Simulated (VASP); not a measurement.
ScB2:

```
CELL_PARAMETERS angstrom
3.15000 0.00000 0.00000
-1.57500 2.72798 0.00000
0.00000 0.00000 3.52000
ATOMIC_POSITIONS crystal
Sc 0.00000 0.00000 0.00000
B 0.66667 0.33333 0.50000
B 0.33333 0.66667 0.50000
```

| Quantity | Value |
| --- | --- |
| Program | VASP 6.6.1 |
| Task | single point |
| Functional | PBE |
| Potentials or basis | VASP PAW PBE potentials, release 64 (Sc_sv, B) |
| Cutoff | 900 eV |
| k mesh | 8 × 8 × 7 |
| Occupations | gaussian, width 0.02 eV |
| Spin | no spin polarisation |

On this cell: pressure -0.4 GPa; largest force under 0.003 eV/Å; band gap on the k mesh none (metal or under the smearing width).

The same run follows on a disturbed copy (grid = ENCUT=900 k=8x8x7 ISMEAR=0 SIGMA=0.02 PREC=Accurate EDIFF=1e-08 LREAL=False ADDGRID=False LASPH=True; atoms moved at random, drawn with an rms of 0.1 Å):

```xyz
3
Lattice="3.1500 0.0000 0.0000 -1.5750 2.7280 0.0000 0.0000 0.0000 3.5200" Properties=species:S:1:pos:R:3 pbc="T T T"
Sc    0.0072   -0.0183    0.0256
B     1.5243    0.8779    1.8294
B     0.0964    1.8270    1.7528
```

Q: What changes?

A: The energy (extrapolated to zero smearing) moves by +49.2 meV/atom; pressure 1.4 GPa; largest force 1.781 eV/Å; band gap on the k mesh none (metal or under the smearing width).

Forces on the atoms (eV/Å):
```
Sc   0.158  0.076  0.053
B    1.531  0.149 -0.569
B   -1.689 -0.225  0.517
```

Stress tensor (GPa, compression positive):
```
 2.90  2.06 -0.11
 2.06 -0.33 -0.20
-0.11 -0.20  1.55
```

Of two timed runs behind this (PBE single point; inputs of 3 atoms), the shorter needed 15 s of wall time and the longer 66 s, on one MPI rank of Intel Xeon 6975P-C (Granite Rapids). Launch command: `mpirun -np 1 vasp_std > vasp.out`. The hosts were shared with other jobs.
